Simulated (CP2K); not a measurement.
Crystal: Al2O3.

```
CELL_PARAMETERS angstrom
5.56391 0.00000 0.00000
2.84120 4.78379 0.00000
0.00000 0.00000 4.92453
ATOMIC_POSITIONS crystal
Al 0.00767 0.32864 0.93177
Al 0.67136 0.99233 0.93177
Al 0.32864 0.00767 0.43177
Al 0.99233 0.67136 0.43177
O 0.21910 0.78090 0.48915
O 0.10106 0.34116 0.58752
O 0.65884 0.89894 0.58752
O 0.34116 0.10106 0.08752
O 0.89894 0.65884 0.08752
O 0.78090 0.21910 0.98915
```

Measurements of this composition are mostly on another form, of space group No. 167.

Base run:

| Property | Result |
| --- | --- |
| Program | CP2K 2026.2 |
| Functional | AM05 |
| Potentials or basis | POTENTIAL_UZH Al GTH-PBE-q3, O GTH-PBE-q6; DZVP-MOLOPT-PBE-GTH basis |
| Density cutoff | 11565 eV |
| k mesh | 4 × 4 × 4 |
| Occupations | fermi-dirac, width 0.05 eV |
| Spin | no spin polarisation |

Its results: band gap on the k mesh 4.37 eV, direct; pressure 4.1 GPa; largest force 0.218 eV/Å.

Question: After a change of settings the same cell gave: band gap on the k mesh 4.94 eV, direct; pressure 0.6 GPa; largest force 0.299 eV/Å. Which change was it?
A. functional from AM05 to LDA
B. functional from AM05 to PBEsol
C. functional from AM05 to r2SCAN

Answer: C.

r2SCAN gives the wider gap, since meta-GGAs in the generalised Kohn-Sham scheme recover part of the derivative discontinuity.

Caveats: the potentials were made for another functional, which shifts forces and pressure; the basis of atomic orbitals isn't converged, which shifts pressures, moduli and gaps.

Runs at the PBE level aren't shown here.

Cost: 6 timed runs behind this (inputs of 10 atoms) took 83 s to 3.4 min of wall time each (median 1.7 min), on one thread of Intel Xeon 6975P-C (Granite Rapids). Among them: PBEsol band structure, 83 s; LDA band structure, 92 s; AM05 single point, 97 s; r2SCAN band structure, 3.4 min. Launch command of the longest: `OMP_NUM_THREADS=1 cp2k.psmp -i al2o3_bands.inp -o al2o3_bands.out`. Each time covers all that its run computed. The hosts were shared with other jobs, which can slow a run.
